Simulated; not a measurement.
# PaO, single run

The command:

```bash
dft run input.yaml --threads 1 --pin off --max-ram 2560MiB --backend cpu --events-out ev --progress --plain --runs-dir out
```

Input:

```yaml
crystal:
  lattice:
    - [0.0, 2.475037, 2.475037]
    - [2.475037, 0.0, 2.475037]
    - [2.475037, 2.475037, 0.0]
  atoms:
    - { symbol: O, position: [0.5, 0.5, 0.5] }
    - { symbol: Pa, position: [0.0, 0.0, 0.0] }
  symmetry: { tolerance: 0.0003 }
kpoints:
  mp_grid: { grid: [6, 6, 6], shift: [0, 0, 0] }
magnetization:
  spin_polarized: false
scf:
  occupations: { method: fermi_dirac }
hamiltonian:
  pseudopotentials: { kind: paw }
  xc: pbe
basis:
  ecutwfc: 420
  xc_grid: 2
output:
  forces: true
  stress: true
  eigenvalues: true
  write_density: true
  write_potential: true
  elf: true
  volumetric_format: npy
```

Origin of the cell: a database entry, scaled a little.

The smearing width isn't typed, so it takes its default of 0.1 eV.

Output (shortened):

```
SCF iter   1: F=—  HF=-14217.684955 eV  Δρ=9.91e-3  dr2=3.02e-2
SCF iter   2: F=—  HF=-14217.684335 eV  Δρ=7.02e-3  dr2=1.70e-2
SCF iter   3: F=—  HF=-14217.681768 eV  Δρ=7.54e-4  dr2=1.96e-4
SCF iter   4: F=—  HF=-14217.681764 eV  Δρ=2.52e-4  dr2=1.10e-5
SCF iter   5: F=—  HF=-14217.681764 eV  Δρ=2.00e-5  dr2=3.79e-8
SCF iter   6: F=-14217.681764 eV  HF=-14217.681764 eV  Δρ=2.54e-6  dr2=1.48e-9
SCF 1 converged in 6 iterations: F = -14217.681764 eV  dr2 = 1.48e-9
SCF converged after 6 iterations
Free energy (F): -14217.681764 eV
Harris-Foulkes:  -14217.681764 eV  (|F-HF|=4.80e-10)
Internal energy: -14217.546005 eV  (E = F + TS)
E sigma→0 (E₀):  -14217.613884 eV
Entropy (-TS):   -0.135760 eV (-67.880 meV/atom)
Fermi energy:    19.999695 eV
--- Per-component energies (eV) ---
  E_band       = 96.875009
  E_kinetic    = 427.066547
  E_local      = -525.319885  (includes V_loc(G=0)·N_el)
  E_nonlocal   = 242.440095
  E_hartree    = 183.100669
  E_xc         = -309.377389
  E_vxc        = -273.330198  (∫ρ·V_xc dr)
  E_paw        = -12621.129553  (= ΣΔE_a)
  E_vpaw       = -140.184393  (= ΣTr[D̂ρ^β])
  E_aug_tail   = 0.002440  (compensation charges beyond the density's cutoff)
  E_ewald      = -1614.328929
  E_smearing   = -0.135760  (= −TS)
  Σ components = -14217.681764   (vs F -14217.681764, Δ=0.00e0)
--- Forces (eV/Å), atoms counted from 1 ---
  atom   1  O      0.000000    -0.000000     0.000000
  atom   2  Pa    -0.000000     0.000000    -0.000000
  max |Σ_I F_I| component: 0.0 eV/Å
--- Stress (GPa, compression-positive) ---
       -1.967441      -0.000000      -0.000000
       -0.000000      -1.967441      -0.000000
       -0.000000      -0.000000      -1.967441
  P = ⅓ Tr σ = -1.9674 GPa (-19.674 kbar)
```

Caveats: no moments, though an odd count or open d shells may carry them; no spin-orbit coupling, though heavy elements are present; the k mesh is coarse if the cell is a metal.

Time: 0.82 s on 1 thread of Arm Neoverse V2, on a shared host, peak memory 0.28 GiB, from the program's own first density.
